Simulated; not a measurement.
Optical constants of NbN

Computed with an electronic-structure code, DFT PBEsol, scalar-relativistic, plane waves, PAW. Plane waves to 420 eV; Γ-centred k mesh 18×18×8; Fermi-Dirac smearing of 0.15 eV. No spin polarisation.

Relaxed structure:
```yaml
crystal:
  lattice:
    - [2.95982, 0.00000, 0.00000]
    - [-1.47991, 2.56328, 0.00000]
    - [0.00000, 0.00000, 5.50530]
  atoms:
    - { symbol: Nb, position: [0.33333, 0.66667, 0.25000] }
    - { symbol: Nb, position: [0.66667, 0.33333, 0.75000] }
    - { symbol: N, position: [0.00000, 0.00000, 0.00000] }
    - { symbol: N, position: [0.00000, 0.00000, 0.50000] }
```

In a metal these results depend on the k mesh and the smearing.

Independent-particle response (no local fields, no excitons) on a 24×24×12 mesh, broadened by 0.1 eV; the Drude term is undamped and its weight carries the smearing above, which sets much of it in a semimetal. The run couldn't bound its error over part or most of this range, so small peaks and near ties are unsure. Light polarised along y. ε₁ lacks the small share of bands above those solved.

Question: Tabulate ε₁ and ε₂ against photon energy.

Answer:
| E (eV) | ε₁ | ε₂ |
| --- | --- | --- |
| 0.3 | -95.24 | 5.59 |
| 0.7 | 9.37 | 7.85 |
| 1.1 | 22.87 | 15.82 |
| 1.5 | 21.41 | 14.71 |
| 1.9 | 20.69 | 24.12 |
| 2.3 | 19.80 | 21.35 |
| 2.7 | 15.03 | 27.11 |
| 3.1 | 7.27 | 29.45 |
| 3.5 | 1.72 | 25.82 |
| 3.9 | -3.92 | 23.30 |
| 4.3 | -7.55 | 16.08 |
| 4.7 | -4.49 | 10.67 |
| 5.1 | -3.17 | 8.74 |
| 5.5 | -1.29 | 7.75 |
| 5.9 | 0.94 | 7.44 |
| 6.3 | 0.40 | 9.47 |
| 6.7 | -0.24 | 8.22 |
| 7.1 | 0.42 | 7.41 |
| 7.5 | 1.56 | 7.02 |
| 7.9 | 3.27 | 9.61 |
| 8.3 | 0.43 | 11.90 |
| 8.7 | -2.93 | 13.50 |
| 9.1 | -6.07 | 9.45 |
| 9.5 | -5.86 | 6.83 |
| 9.9 | -5.91 | 5.61 |
| 10.3 | -4.94 | 3.91 |
| 10.7 | -4.25 | 3.29 |
| 11.1 | -3.95 | 3.05 |
| 11.5 | -4.04 | 2.30 |
| 11.9 | -3.31 | 1.40 |

Question: Where is the highest local maximum of ε₂ between 0.3 and 12 eV?

Answer: At 3.0 eV, where ε₂ = 30.4.

This form isn't the usual stable structure of the compound.

Cost: 1 run of about 3.3 core-minutes, on AMD EPYC 9R45 (Zen 5) (shared hosts).